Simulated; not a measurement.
**Ba$_{2}$ZnAs$_{2}$: reading a single point**

```xyz
10
Lattice="0.0000 0.0000 6.5375 6.6959 -3.4372 3.2688 6.6959 3.4372 -3.2688" Properties=species:S:1:pos:R:3 pbc="T T T"
Ba    4.8288    2.0984    0.0000
Ba    8.5630   -2.0984    6.5375
Ba    4.8288   -2.0984    3.2688
Ba    8.5630    2.0984    3.2688
As    8.1459   -1.3927    3.2688
As    5.2460    1.3927    3.2688
As    8.1459    1.3927    0.0000
As    5.2460   -1.3927    6.5375
Zn    6.6959    0.0000    1.6344
Zn    6.6959    0.0000    4.9031
```

Level: PBE, no spin polarisation; 420 eV; 6×6×6 Γ-centred mesh; fermi-dirac occupations (width 0.0289 eV); the program, fixed geometry.

(1) Where is the largest force?

(2) Describe some of the short contacts.

(3) Is there a gap, and of what kind?

(4) Is the cell too large or too small?

(5) Give the Bader charges.

Origin: a database entry at a rescaled volume.

## Answers

(1) The largest is on As5 (and as large on other atoms): 0.05 eV/Å, components (0.04, -0.04, 0.00). It makes 141° with the line to a nearest neighbour, Zn9 at 2.59 Å, pointing away from it.

(2) As–Zn at 2.59 Å: least valence density 0.34 e/Å³ and ELF 0.37 there. Ba–Zn at 3.25 Å: least valence density 0.10 e/Å³ and ELF 0.08 there. Ba–As at 3.37 Å: least valence density 0.13 e/Å³ and ELF 0.15 there, a closed-shell (ionic or weak) contact. These are pseudo-fields; inside the PAW spheres they differ from the all-electron ones.

(3) The gap is 0.64 eV, indirect (the least direct gap found is 0.74 eV).

(4) The pressure is 1.4 GPa (compression positive), so with the atoms held at these fractions the cell would first expand.

(5) Bader charges in e: Ba +1.24, Zn +0.30, As -1.39. In the mean Ba gives up most and As takes most.

The run behind this (10 atoms in its input) needed 2.8 min (wall time) on one thread (processor not recorded). The program was a development build.
